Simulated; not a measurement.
TlCrS2 (R3m); total moment held at 3.57 μB.

```
Cr Tl S
1.0
     1.76900    1.02133    7.30667
    -1.76900    1.02133    7.30667
     0.00000   -2.04267    7.30667
Cr Tl S
1 1 2
Direct
  0.00000 0.00000 0.00000
  0.16670 0.16670 0.16670
  0.39000 0.39000 0.39000
  0.61000 0.61000 0.61000
```

The geometry is a structure as deposited in COD, held fixed and not relaxed.

Settings: PBE, 11×11×11 k mesh, Fermi–Dirac smearing of 0.05 eV. PAW means the program on its default frozen-core files. Site moments are integrated in spheres about the atoms. Start moments (μB): Cr1 3.57.

Iteration by iteration:

```json
{"iteration": "1", "Harris–Foulkes energy less the last (meV)": "-191.809", "density residual (eV)": "6.4e+00", "M (μB)": "3.5700", "∫|m| (μB)": "3.5799"}
{"iteration": "2", "Harris–Foulkes energy less the last (meV)": "165.206", "density residual (eV)": "5.6e-01", "M (μB)": "3.5700", "∫|m| (μB)": "3.6060"}
{"iteration": "3", "Harris–Foulkes energy less the last (meV)": "52.453", "density residual (eV)": "3.3e-01", "M (μB)": "3.5700", "∫|m| (μB)": "3.6082"}
{"iteration": "4", "Harris–Foulkes energy less the last (meV)": "-5.139", "density residual (eV)": "3.5e-02", "M (μB)": "3.5700", "∫|m| (μB)": "3.6127"}
{"iteration": "5", "Harris–Foulkes energy less the last (meV)": "-0.769", "density residual (eV)": "5.9e-03", "M (μB)": "3.5700", "∫|m| (μB)": "3.6096"}
{"iteration": "6", "Harris–Foulkes energy less the last (meV)": "-0.094", "density residual (eV)": "1.1e-03", "M (μB)": "3.5700", "∫|m| (μB)": "3.6093"}
{"iteration": "7", "Harris–Foulkes energy less the last (meV)": "-0.017", "density residual (eV)": "1.9e-04", "M (μB)": "3.5700", "∫|m| (μB)": "3.6094"}
{"iteration": "8", "Harris–Foulkes energy less the last (meV)": "0.001", "density residual (eV)": "4.9e-06", "M (μB)": "3.5700", "∫|m| (μB)": "3.6096"}
{"iteration": "9", "Harris–Foulkes energy less the last (meV)": "0.000", "density residual (eV)": "5.0e-07", "M (μB)": "3.5700", "∫|m| (μB)": "3.6096"}
{"iteration": "10", "Harris–Foulkes energy less the last (meV)": "0.000", "density residual (eV)": "1.4e-07", "M (μB)": "3.5700", "∫|m| (μB)": "3.6097"}
{"iteration": "11", "Harris–Foulkes energy less the last (meV)": "0.000", "density residual (eV)": "7.5e-09", "M (μB)": "3.5700", "∫|m| (μB)": "3.6097"}
```

Site moments (μB): Cr1 2.72, Tl2 0.09, S3 0.07, S4 0.08. Cell moment 3.57 μB.

The runs typed with the search for lower states off end where their start leads. Spin–orbit coupling is left out although heavy atoms are present. None of this fixes the real material's magnetic order: only patterns that fit the cell were computed, at zero temperature, with a functional that can overstate moments.

Cost: the run behind this (4 atoms in its input) took 22 s (wall time) on 2 threads of Intel Xeon Platinum 8488C (Sapphire Rapids), with a peak memory of 0.73 GiB. Command: `dft run input.yaml --threads 2 --pin off --max-ram 6144MiB --backend cpu --events-out ev --progress --plain --runs-dir out`. The host was shared, and the program was a development build.
